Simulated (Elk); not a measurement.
# AlAs under changes of volume

One of the cells (23.128 Å³/atom); the others are scaled copies at fixed shape and fractional positions:

```
As Al
1.0
     0.00000    2.84914    2.84914
     2.84914    0.00000    2.84914
     2.84914    2.84914    0.00000
As Al
1 1
Direct
  0.75000 0.75000 0.75000
  0.00000 0.00000 0.00000
```

* Program: Elk 11.2.3 (patched build)
* Functional: PBE
* Potentials or basis: APW+lo converged
* rgkmax: 10
* k mesh: 8 × 8 × 8
* Occupations: fermi-dirac, width 0.05 eV
* Spin: no spin polarisation

```tsv
volume (Å³/atom)	energy over the lowest point (meV/atom)	gap on the mesh (eV)
21.314	50.30	1.33
21.768	30.41	1.37
22.221	15.93	1.41
23.128	?	?
23.582	0.00	1.51
24.035	2.42	1.54
```

What does the run at 23.128 Å³/atom give?

Energy over the lowest point 1.18 meV/atom; gap on the mesh 1.48 eV.

Worked out: A Birch-Murnaghan fit of order 3 (a polynomial in V^(-2/3)) to the other rows has its minimum at 23.50 Å³/atom with B0 = V·E''(V) = 67 GPa and B' = 4.2. It gives 1.18 meV/atom at 23.128 Å³/atom, against the run's 1.18. A straight line through the other rows of the gap, of slope 1.74 eV per unit of ln V, gives 1.48 eV, against the run's 1.48.

Energies are extrapolated to zero smearing.

Caveats: some core charge leaks from the spheres.

A mesh can miss the band edges. Spin-orbit coupling on As is left out.

Timing: 6 timed runs behind this (PBE equation of state; inputs of 2 atoms) took 81 to 96 s of wall time each (median 89 s), on 4 threads of Arm Neoverse V1. Launch command: `OMP_NUM_THREADS=4 elk`. The hosts were shared with other jobs.
